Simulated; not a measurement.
The system is HfGeS.

```xyz
6
Lattice="3.6100 0.0000 0.0000 0.0000 3.6100 0.0000 0.0000 0.0000 7.9400" Properties=species:S:1:pos:R:3 pbc="T T T"
Hf    1.8050    0.0000    5.7565
Hf    0.0000    1.8050    2.1835
Ge    1.8050    1.8050    0.0000
Ge    0.0000    0.0000    0.0000
S     1.8050    0.0000    3.0410
S     0.0000    1.8050    4.8990
```

| Quantity | Value |
| --- | --- |
| Program | unnamed code |
| Task | relaxation of cell and atoms |
| Functional | r2SCAN |
| Potentials or basis | built-in PAW |
| Cutoff | 500 eV (not typed: the program's choice for these potentials) |
| k mesh | 7 × 7 × 4 |
| Occupations | fermi-dirac, width 0.05 eV |
| Spin | no spin polarisation |
| Hubbard terms | Hf d U = 3 eV |

At the start: volume 17.25 Å³/atom.

Question: How do energy, volume and symmetry change on relaxing?

Answer: It ends after 6 steps and the volume is 17.82 Å³/atom (+3.3 %); space group P4/nmm (No. 129, to 0.05 Å).

The path:
```
step  energy change (eV)  largest force (eV/Å)  volume (Å³)
   1              0.0000                0.2386       103.47
   2             -0.0207                0.2991       109.35
   3             -0.0498                0.0611       107.19
   4             -0.0508                0.0288       106.79
   5             -0.0510                0.0054       106.89
   6             -0.0518                0.0053       106.89
```

Final structure:
```
Hf Ge S
1.0
     3.65463    0.00000    0.00000
     0.00000    3.65463    0.00000
     0.00000    0.00000    8.00295
Hf Ge S
2 2 2
Direct
  0.50000 0.00000 0.72770
  0.00000 0.50000 0.27230
  0.50000 0.50000 0.00000
  0.00000 0.00000 0.00000
  0.50000 0.00000 0.38061
  0.00000 0.50000 0.61939
```

Caveat: the plane-wave basis is chosen anew once the cell has moved, so the energies of steps on either side of that aren't comparable; U without spin polarisation on a metal has little footing; the PAW data sets come from PBE, with cores solved anew for the run's functional, which leaves a small shift of forces and pressure.

Time and hardware: the r2SCAN+U cell relaxation behind this (6 atoms in its input) took 1.7 min (wall time) on 2 threads of Arm Neoverse V1, with a peak memory of 0.86 GiB. Command: `dft run input.yaml --threads 2 --pin off --max-ram 5632MiB --backend cpu --events-out ev --progress --plain --runs-dir out`. The host was shared, and the program was a development build.
